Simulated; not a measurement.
What does the program print for the nuclei with this input?

The cell is a computed structure from the Materials Project (it need not be an observed phase), taken as it stands.

```yaml
crystal:
  lattice:
    - [3.089121, -7.906559, 0.0]
    - [3.089121, 7.906559, 0.0]
    - [0.0, 0.0, 5.247143]
  atoms:
    - { symbol: Li, position: [0.592873, 0.703633, 0.359407] }
    - { symbol: Li, position: [0.703633, 0.592873, 0.859407] }
    - { symbol: Li, position: [0.407127, 0.296367, 0.359407] }
    - { symbol: Li, position: [0.296367, 0.407127, 0.859407] }
    - { symbol: Ti, position: [0.986464, 0.700963, 0.359741] }
    - { symbol: Ti, position: [0.700963, 0.986464, 0.859741] }
    - { symbol: Ti, position: [0.299037, 0.013536, 0.859741] }
    - { symbol: Ti, position: [0.013536, 0.299037, 0.359741] }
    - { symbol: O, position: [0.0, 0.5, 0.4345] }
    - { symbol: O, position: [0.592369, 0.725759, 0.974809] }
    - { symbol: O, position: [0.725759, 0.592369, 0.474809] }
    - { symbol: O, position: [0.990569, 0.241156, 0.011407] }
    - { symbol: O, position: [0.241156, 0.990569, 0.511407] }
    - { symbol: O, position: [0.758844, 0.009431, 0.511407] }
    - { symbol: O, position: [0.009431, 0.758844, 0.011407] }
    - { symbol: O, position: [0.407631, 0.274241, 0.974809] }
    - { symbol: O, position: [0.274241, 0.407631, 0.474809] }
    - { symbol: O, position: [0.5, 0.0, 0.9345] }
kpoints:
  mp_grid: { grid: [4, 4, 4] }
scf:
  occupations: { method: fermi_dirac, width: 0.02 }
hamiltonian:
  xc: pbe
  pseudopotentials: { kind: paw }
output:
  forces: true
  stress: true
  populations: true
  efg:
    quadrupole_moments_barn: { Li: -0.0401, Ti: 0.247, O: -0.02558 }
    contact_densities: true
```

```sh
dft run input.yaml --threads 1 --pin off --max-ram 2560MiB --backend cpu --events-out ev --progress --plain --runs-dir out
```

Of the output, the block on the nuclei alone is shown; the set-up, the SCF iterations, energies, forces and stress are cut. One atom of each set with nearly equal values is shown.

```
--- PAW observables at the nuclei: V_zz in 10²¹ V/m², potentials from the cell's mean, atoms counted from 1 ---
  atom   1  Li V_zz =    +0.061361   η = 0.6798   by run symmetry: allowed   C_q = -0.0595 MHz
            electrostatic potential = -167.203357 V   contact ρ = 94.503674 e/Å³
  atom   5  Ti V_zz =    +2.830119   η = 0.8817   by run symmetry: allowed   C_q = +16.9027 MHz
            electrostatic potential = -2521.803408 V   contact ρ = 56793.758585 e/Å³
  atom   9  O  V_zz =    +1.845093   η = 0.6404   by run symmetry: allowed   C_q = -1.1412 MHz
            electrostatic potential = -618.711476 V   contact ρ = 2157.849991 e/Å³
  atom  10  O  V_zz =    +0.535991   η = 0.4134   by run symmetry: allowed   C_q = -0.3315 MHz
            electrostatic potential = -619.203539 V   contact ρ = 2157.761543 e/Å³
  atom  12  O  V_zz =    -2.085192   η = 0.6155   by run symmetry: allowed   C_q = +1.2897 MHz
            electrostatic potential = -618.483016 V   contact ρ = 2157.388513 e/Å³
```

Hardware: 1 thread of Arm Neoverse V1 (aarch64; 8 cores open to the job, memory cap 2.5 GiB, no GPU), a shared host with a load of 0.4 a core. Wall time 61 s, CPU time 61 s, peak memory 0.64 GiB.

The largest force is 0.3 eV/Å, so the atoms aren't at the calculated equilibrium and relaxing them would move these values. With these PAW files V_zz is typically within 2 to 3 % of all-electron values, but misses above 10 % occur on Li.
